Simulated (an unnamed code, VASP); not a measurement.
**LiF: VASP beside the unnamed code**

```
Li F
1.0
     0.00000    2.00392    2.00392
     2.00392    0.00000    2.00392
     2.00392    2.00392    0.00000
Li F
1 1
Direct
  0.00000 0.00000 0.00000
  0.50000 0.50000 0.50000
```

Alike in both runs: functional PBEsol; k mesh 8 × 8 × 8; occupations gaussian, width 0.1 eV; no spin polarisation.

The unnamed code relaxed the structure, and its values are those at the end. VASP's run is a single point on that final structure, the one shown.

```csv
,VASP,unnamed code
version,VASP 6.6.1,unnamed code
potentials or method,"VASP PAW PBE potentials, release 64 (Li_sv, F)","scalar-relativistic, plane waves, PAW"
plane-wave cutoff (eV),520,420
valence electrons in the cell,10,10
```

```tsv
	VASP	unnamed code	unnamed code less VASP
gap on the k mesh at the Fermi level (eV)	9.06	9.05	-0.006
least direct gap on the mesh (eV)	9.06	9.05	-0.006
```

 A k mesh can miss the band edges.
